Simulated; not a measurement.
## Pressure coefficients of CsCl

```
Cs Cl
1.0
     0.00000    3.51000    3.51000
     3.51000    0.00000    3.51000
     3.51000    3.51000    0.00000
Cs Cl
1 1
Direct
  0.00000 0.00000 0.00000
  0.50000 0.50000 0.50000
```

The cell is COD entry 9008620, as deposited and not checked against the literature; nothing was relaxed.

No spin–orbit coupling, which matters for the heavy atoms here.

These are results of DFT, LDA, all-electron LAPW, scalar-relativistic, not measurements.

Numerical set-up: a Γ-centred 6×6×6 k mesh, Fermi–Dirac smearing of 0.02 eV, basis error target 0.5 meV/atom, no spin polarisation.

The cell is scaled evenly with fractional coordinates held. Semilocal gaps are too small, but their slopes carry over better.

```tsv
V/V(cell)	P (GPa)	gap on the k mesh (eV)
0.9600	-1.29	4.572
0.9800	-1.52	4.526
0.9900	-1.63	4.501
1.0000	-1.73	4.476
1.0100	-1.82	4.451
1.0200	-1.90	4.427
1.0400	-2.05	4.379
1.0600	-2.18	4.333
```

(1) From the rows at 0.9900 and 1.0100, what is the bulk modulus at the cell's volume?

(2) What are the gap's volume deformation potential and pressure coefficient?

(3) Predict the row at V/V(cell) = 0.9400. How far is a linear estimate of P off?

## Answers

(1) B = −ΔP/Δln V = −[(-1.82) − (-1.63)]/0.02000 = 9.5 GPa. This is the modulus at -1.73 GPa, not at zero pressure.

(2) dEg/dln V = (4.451 − 4.501)/0.02000 = -2.50 eV, and dEg/dP = −(dEg/dln V)/B = 263 meV/GPa: pressure widens the gap.

(3) P = -1.01 GPa, gap 4.613 eV. The linear estimate P(cell) − B ln(V/V(cell)) = -1.14 GPa misses by 0.13 GPa, since the modulus grows under compression.

Time and hardware: 9 timed runs behind this (inputs of 2 atoms) took 4 to 11 s of wall time each (median 6.3 s), on one thread of Arm Neoverse V1 or Intel Xeon Platinum 8488C (Sapphire Rapids). Launch command: `dft run input.yaml --threads 1 --pin off --max-ram 3072MiB --backend cpu --events-out ev --progress --plain --runs-dir out`. The hosts were shared with other jobs. The program was a development build.
